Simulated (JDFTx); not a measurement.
Crystal: BaC2.

```xyz
3
Lattice="-2.2035 2.2035 3.6345 2.2035 -2.2035 3.6345 2.2035 2.2035 -3.6345" Properties=species:S:1:pos:R:3 pbc="T T T"
Ba    0.0000    0.0000    0.0000
C     0.0000    0.0000    3.0020
C     0.0000    0.0000    4.2670
```

The cell comes from a database or a generator and needn't be the stable form of this composition.

```yaml
Program: JDFTx 1.7.0 (patched build)
Task: relaxation of cell and atoms
Functional: r2SCAN
Potentials_or_basis: SG15-PBE-1.2 with smoothed tails
Cutoff: 1361 eV
Density_cutoff: 10885 eV
k_mesh: 4 × 4 × 4
Occupations: fermi-dirac, width 0.05 eV
Spin: no spin polarisation
```

At the start: pressure -1.5 GPa; volume 23.53 Å³/atom.

Where does the relaxation end?

Over 11 steps the energy falls by 2.5 meV/atom and the volume is 23.07 Å³/atom (-2.0 %); space group I4/mmm (No. 139, to 0.05 Å).

The path:
| step | energy change (eV) | largest force (eV/Å) | pressure (GPa) | volume (Å³) |
| --- | --- | --- | --- | --- |
| 1 | 0.0000 | 0.7660 | -1.48 | 70.59 |
| 2 | -0.0028 | 0.5085 | -0.36 | 70.51 |
| 3 | -0.0044 | 0.0232 | -0.77 | 70.51 |
| 4 | -0.0052 | 0.0552 | -0.72 | 70.33 |
| 5 | -0.0052 | 0.0188 | -0.66 | 70.33 |
| 6 | -0.0056 | 0.0062 | -0.61 | 70.22 |
| 7 | -0.0067 | 0.1490 | -0.24 | 69.82 |
| 8 | -0.0075 | 0.0765 | -0.01 | 69.36 |
| 9 | -0.0076 | 0.0049 | 0.05 | 69.15 |
| 10 | -0.0076 | 0.0102 | 0.03 | 69.17 |
| 11 | -0.0076 | 0.0179 | -0.01 | 69.21 |

Final structure:
```xyz
3
Lattice="-2.1886 2.1886 3.6124 2.1886 -2.1886 3.6124 2.1886 2.1886 -3.6124" Properties=species:S:1:pos:R:3 pbc="T T T"
Ba    0.0000    0.0000    0.0000
C     0.0000    0.0000    2.9855
C     0.0000    0.0000    4.2394
```

Caveat: the k mesh is coarse (spacing up to 0.50 Å⁻¹), so the values aren't converged; meta-GGA forces are noisy on this grid; the potentials were made for another functional, which shifts forces and pressure.

A run of the r2SCAN cell relaxation behind this (3 atoms in its input) took 29 min of wall time on 2 threads of Arm Neoverse V1. Launch command: `jdftx -c 2 -i BaC2.in -o BaC2.out`. The host was shared, so the time is rough.
